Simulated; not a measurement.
The system is ReSe2.

```
Re Se
1.0
     6.60650    0.00000    0.00000
    -3.25054    5.88107    0.00000
    -1.73319   -1.20207    6.38798
Re Se
4 8
Direct
  0.25260 0.69730 0.50570
  0.74740 0.30270 0.49430
  0.69620 0.69800 0.50630
  0.30380 0.30200 0.49370
  0.01070 0.87790 0.29110
  0.98930 0.12210 0.70890
  0.01700 0.63800 0.77800
  0.98300 0.36200 0.22200
  0.51250 0.64000 0.77720
  0.48750 0.36000 0.22280
  0.51070 0.87790 0.29110
  0.48930 0.12210 0.70890
```

Base run:

- Program: an electronic-structure code
- Functional: PBEsol
- Potentials or basis: built-in PAW
- Cutoff: 420 eV
- Density cutoff: 1680 eV
- k mesh: 5 × 5 × 4
- Occupations: fermi-dirac, width 0.05 eV
- Spin: no spin polarisation

Its results: band gap on the k mesh 0.70 eV, indirect (least direct gap 0.88 eV); pressure 2.4 GPa; largest force 2.553 eV/Å.

Q: The run is repeated on the same cell with these changes: functional from PBEsol to r2SCAN; cutoff from 420 eV to 500 eV; density cutoff from 1680 eV to 2000 eV. What comes out?

A: Band gap on the k mesh 0.83 eV, indirect (least direct gap 0.98 eV); pressure 5.0 GPa; largest force 2.618 eV/Å.

r2SCAN gives the wider gap, since meta-GGAs in the generalised Kohn-Sham scheme recover part of the derivative discontinuity.

Caveats: spin-orbit coupling is left out, which moves the levels of the heavy elements; the PAW data sets come from PBE, with cores solved anew for the run's functional, which leaves a small shift of forces and pressure; forces of over 1 eV/Å show positions far from the minimum, so gaps and moduli don't describe the material at rest.

Not every run made on this cell is shown here.

Wall times with 12 atoms in the input: PBEsol band structure, 68 s; r2SCAN band structure, 3.3 min. They ran on 4 threads of Intel Xeon at 2.5 GHz (Skylake/Cascade Lake). Launch command: `dft run input.yaml --threads 4 --pin off --max-ram 11264MiB --backend cpu --events-out ev --progress --plain --runs-dir out`. The times give a sense of scale, and aren't a controlled comparison. The hosts were shared with other jobs. The program was a development build.
